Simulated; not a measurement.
**Energy landscape near a MgCdTe2 structure**

The calculation used an electronic-structure code, DFT PBEsol, scalar-relativistic, plane waves, PAW.

Cutoff 420 eV; k points 6×6×4 on the computed 4-atom cell (Γ-centred); Gaussian smearing, width 0.02 eV; no spin polarisation.

Reference cell:

```xyz
4
Lattice="4.6136 0.0000 0.0000 0.0000 4.6136 0.0000 0.0000 0.0000 6.4905" Properties=species:S:1:pos:R:3 pbc="T T T"
Mg    2.3068    2.3068    3.2452
Cd    0.0000    0.0000    0.0000
Te    0.0000    2.3068    1.6580
Te    2.3068    0.0000    4.8325
```

Each variant moves atoms of this cell by the vectors given, if any (Å), and then applies a symmetric strain (tensor components, Cartesian axes). The reference cell isn't relaxed at this level. Energies are per atom at zero smearing, counted from the lowest variant. Pressure is positive in compression.

1. strain (xx yy zz yz xz xy, %) 2.30 2.30 0.80 0.00 0.00 0.00; moves: Te3 (0.000, 0.000, 0.085); Te4 (0.000, 0.000, -0.085)
2. strain (xx yy zz yz xz xy, %) -1.95 -1.95 1.05 0.00 0.00 0.00; moves: Te3 (0.000, 0.000, 0.085); Te4 (0.000, 0.000, -0.085)
3. strain (xx yy zz yz xz xy, %) 1.71 1.71 -4.29 -0.21 -0.21 -1.37; moves: Mg1 (0.026, -0.026, 0.000); Cd2 (0.134, -0.134, 0.000); Te3 (-0.115, 0.045, -0.106); Te4 (-0.045, 0.115, 0.106)
4. strain (xx yy zz yz xz xy, %) -4.00 -3.06 -3.62 0.15 -0.05 -0.20; moves: Mg1 (-0.050, -0.027, 0.053); Cd2 (-0.036, -0.032, 0.034); Te3 (0.030, 0.050, -0.144); Te4 (0.056, 0.009, 0.056)
5. strain (xx yy zz yz xz xy, %) -0.53 -0.53 -6.53 0.00 0.00 0.00; moves: Te3 (0.000, 0.000, 0.085); Te4 (0.000, 0.000, -0.085)
6. strain (xx yy zz yz xz xy, %) -5.74 -5.74 3.26 0.00 0.00 0.00; moves: Te3 (0.000, 0.000, 0.141); Te4 (0.000, 0.000, -0.141)
7. no strain; moves: Te3 (0.023, 0.141, -0.046)

```
result  ΔE (meV/atom) P (GPa) largest force (eV/Å) gap on mesh (eV)
     A           10.6     2.18                  0.58              1.59
     B           61.5     4.81                  1.54              1.56
     C            3.3     0.19                  0.72              1.38
     D           22.2    -2.50                  0.59              1.15
     E            0.0    -0.65                  0.81              1.29
     F           59.1     0.42                  1.22              1.12
     G           64.3     2.81                  1.34              1.43
```

(1) Which variant gave which result?

Spin-orbit coupling is left out, which matters for the bands of heavy elements.

## Answers

(1) A is 5, B is 4, C is 2, D is 1, E is 7, F is 3, G is 6.

Time and hardware: 7 timed runs behind this (PBEsol single point; inputs of 4 atoms) took 20 to 66 s of wall time each (median 26 s), on one thread (processor not recorded). Launch command: `dft run input.yaml --threads 1 --pin off --max-ram 1331MiB --backend cpu --events-out ev --progress --plain --runs-dir out`. The program was a development build.
